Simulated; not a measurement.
VRu:

```
Ru V
1.0
     2.94400    0.00000    0.00000
     0.00000    2.94400    0.00000
     0.00000    0.00000    3.12600
Ru V
1 1
Direct
  0.00000 0.00000 0.00000
  0.50000 0.50000 0.50000
```

* Program: an electronic-structure code
* Task: single point
* Functional: PBE
* Potentials or basis: all-electron LAPW, scalar-relativistic
* Cutoff: 277 eV (chosen from the basis error)
* Basis error allowed: 0.001 eV/atom
* k mesh: 9 × 9 × 9
* Occupations: fermi-dirac, width 0.05 eV
* Spin: collinear spin, ferromagnetic start
* Starting moments: [1.0, 2.0] μB

On this cell: pressure 1.1 GPa; largest force under 0.003 eV/Å; net moment 0.43 μB per cell; site moments Ru +0.01; V +0.39 μB; band gap on the k mesh none (metal or under the smearing width).

The same run follows on a disturbed copy (atoms moved at random, drawn with an rms of 0.05 Å):

```
Ru V
1.0
     2.94400    0.00000    0.00000
     0.00000    2.94400    0.00000
     0.00000    0.00000    3.12600
Ru V
1 1
Direct
  0.01096 0.99818 0.99825
  0.49308 0.46526 0.50695
```

Q: What does the disturbed cell give?

A: The energy (extrapolated to zero smearing) moves by +6.1 meV/atom; pressure 1.9 GPa; largest force 0.259 eV/Å; net moment 0.39 μB per cell; site moments Ru +0.01; V +0.35 μB; band gap on the k mesh none (metal or under the smearing width).

Forces in eV/Å, atoms in the order of the input:
```
Ru  -0.129 -0.221  0.042
V    0.129  0.221 -0.042
```

Stress tensor (GPa, compression positive):
```
 3.85  0.33 -0.07
 0.33  3.28 -0.12
-0.07 -0.12 -1.57
```

The runs don't all hold the same shells in valence.

Timing: of two timed runs behind this (PBE single point; inputs of 2 atoms), the shorter needed 70 s of wall time and the longer 6.6 min, on 2 threads of Intel Xeon at 2.5 GHz (Skylake/Cascade Lake). Launch command: `dft run input.yaml --threads 2 --pin off --max-ram 6144MiB --backend cpu --events-out ev --progress --plain --runs-dir out`. The hosts were shared, so the times are rough. The program was a development build.
